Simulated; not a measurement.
# CsBr (Pm-3m): levels without and with spin-orbit coupling, by script

The task is the levels without and with spin-orbit coupling, for CsBr (Pm-3m).

The COD entry's cell or inner coordinates are ideal or old and differ from later refinements, so a difference from it is no clean test against experiment.

All numbers are computed with the Python package of the program. The levels of theory stand in the script.

## (1) The system

It takes space group Pm-3m (No. 221, cubic). The conventional cell has a = 4.286 Å, b = 4.286 Å, c = 4.286 Å, α = 90.00°, β = 90.00°, γ = 90.00°. Cs (site symmetry m-3m) is surrounded by 8 Br at 3.71 Å. Around Br (site symmetry m-3m) lie 8 Cs at 3.71 Å.

The script holds or builds the structure itself.

## (2) The code

File soc.py:

```python
"""What spin-orbit coupling does to the bands of CsBr."""

import logging
import sys

import dft as az

logging.basicConfig(stream=sys.stdout, format="%(levelname)s:%(name)s:%(message)s")
logger = logging.getLogger("csbr")
logger.setLevel(logging.INFO)

cell = (
    az.Lattice.of((4.286, 0.0, 0.0), (0.0, 4.286, 0.0), (0.0, 0.0, 4.286))
    .atom("Cs", (0.0, 0.0, 0.0))
    .atom("Br", (0.5, 0.5, 0.5))
)

base = (
    cell.calculation()
    .kpoints(mesh=(4, 4, 4))
    .functional("pbe")
    .occupations("fixed")
    .basis(35 * az.Ry)
    .band_table()
)
for label, variant in (("scalar-relativistic", base), ("spin-orbit", base.spin(soc=True))):
    r = variant.run().report
    zero = r["band_edges_ev"][0] if r.get("band_edges_ev") else r["fermi_energy_ev"]
    near = [round(e - zero, 3) for e in r["eigenvalues_ev"][0] if abs(e - zero) < 3]
    print(label)
    print("  band edges (eV):", [round(e, 3) for e in r.get("band_edges_ev") or []] or "none reported")
    print("  levels at k =", r["kpoints_frac"][0], "within 3 eV of the zero:", near)
```

## (3) The input behind the calls

The engine receives this input (first run):

```yaml
crystal:
  lattice:
    - [4.286, 0.0, 0.0]
    - [0.0, 4.286, 0.0]
    - [0.0, 0.0, 4.286]
  atoms:
    - { symbol: Cs, position: [0.0, 0.0, 0.0] }
    - { symbol: Br, position: [0.5, 0.5, 0.5] }
basis:
  ecutwfc: 476.19925930478996
kpoints:
  mp_grid:
    grid: [4, 4, 4]
hamiltonian:
  xc: pbe
scf:
  occupations:
    method: fixed
output:
  eigenvalues: true
```

## (4) Running it

Command:

```bash
> python soc.py
```

The program printed:

```text
scalar-relativistic
  band edges (eV): [3.1, 7.627]
  levels at k = [0.0, 0.0, 0.0] within 3 eV of the zero: [-0.0, -0.0, 0.0]
spin-orbit
  band edges (eV): [3.279, 7.627]
  levels at k = [0.0, 0.0, 0.0] within 3 eV of the zero: [-0.556, -0.556, -0.0, -0.0, 0.0, 0.0]
```

Run time: 4 s. Hardware: 1 thread of Arm Neoverse V2, shared host; peak memory 0.5 GiB.

## (5) Inputs of later runs

The engine's inputs for the other runs:

Run 2, against run 1:

```diff
@@ -15,0 +16,3 @@
+magnetization:
+  noncollinear: true
+  spin_orbit: true
```

Lines on the test bed's own set-up are left out of the output.

## (6) The engine's runs

The 2 runs, in the order started:

```
run  spin-orbit  energy (eV/atom)  gap on the mesh (eV)  iterations in all  CPU time (s)
  1     not set        -4228.7322                  4.53                  6          0.65
  2         yes        -4231.0389                  4.35                  7           2.8
```

Totals under unlike functionals or potentials can't be compared directly.

## (7) Results

| quantity | value |
| --- | --- |
| runs compared | 2 |
| gap on the mesh | 4.35 (with spin-orbit coupling) to 4.53 eV (without spin-orbit coupling) |

The gap on the mesh runs from 4.35 eV (with spin-orbit coupling) to 4.53 eV (without spin-orbit coupling). Caveats:
- Of the deposited cell: the entry's cell lengths or inner coordinates differ somewhat from later room-temperature determinations.
- Levels are Kohn-Sham eigenvalues on this mesh.
- With spin-orbit coupling each level holds one electron and, with inversion or at time-reversal points, comes in pairs; a window in energy can cut a split set.
